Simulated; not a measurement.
Point defect: B on a P site in BP

Method: DFT PBE, scalar-relativistic, plane waves, PAW. Settings: 420 eV cutoff, 2×2×2 k-mesh, shifted by half a step, Gaussian smearing of 0.01 eV, collinear spin in charge -1 alone.

Host crystal, relaxed:

```xyz
2
Lattice="0.0000 2.2741 2.2741 2.2741 0.0000 2.2741 2.2741 2.2741 0.0000" Properties=species:S:1:pos:R:3 pbc="T T T"
B     0.0000    0.0000    0.0000
P     1.1370    1.1370    1.1370
```

Supercell of 32 atoms, rows in host cell vectors: 1 -3 1; -3 1 1; 1 1 -3. Atoms relax at the host's cell, keeping the symmetry that the supercell leaves at the site. The cell is small, so energies carry finite-size errors of tenths of an eV. The host's Kohn–Sham gap is 1.25 eV. Atoms are taken from and returned to the elements' standard states. Charged cells are corrected for image charges with the computed static dielectric tensor (mean 9.3) and aligned with the host's potential at far atoms (alignment terms reach 0.60 eV; the program doubts the alignment in some charges, where it is up to 0.60 eV). No band-filling term is added, and the Fermi level counts from the host's valence band top.

Defect: B on a P site set at (0.250, 0.250, 0.250) of the host cell. Before relaxation its nearest neighbours are 4 B at 1.97 Å.

| charge | E_f at the valence band top (eV) | over the neutral state (eV) | moment (μB) | largest move (Å) | atoms near the site |
| --- | --- | --- | --- | --- | --- |
| 0 | 4.07 | 0.00 | 0.00 | 0.11 | 4 B at 1.86 Å |
| -1 | 3.83 | -0.25 | 0.50 | 0.13 | 4 B at 1.84 Å |
| -2 | 4.35 | 0.27 | 0.00 | 0.15 | 4 B at 1.82 Å |

Among the charges computed the stable one is -1 at the valence band top, changing to -2 at 0.52 eV. In charge 0 the extra carrier would gain by moving to a band edge of the host, so it isn't bound in the gap. In charge 0, -1 the cell has partly filled bands: a level of the defect may be part filled, the carrier may sit in the host's bands, or levels may cross between the k points, so transitions that involve it are doubtful. Fractional moments come from partly filled bands of the small cell.

Run times: 6 of the runs behind this (inputs of 4 to 32 atoms) needed 0.82 to 27 s of wall time each (median 7.7 s), on 1 to 8 threads of Arm Neoverse V1 or Arm Neoverse V2 (where recorded). Of these: PBE single point, 1.7 s on 4 threads; PBE relaxation (3 runs), 9.8 to 27 s each on 4 threads. Launch command of the longest: `dft run input.yaml --threads 4 --pin off --max-ram 6144MiB --backend cpu --events-out ev --progress --plain --runs-dir out`. This isn't a like-for-like benchmark. Some machines were shared, so the times are rough. The program was a development build.
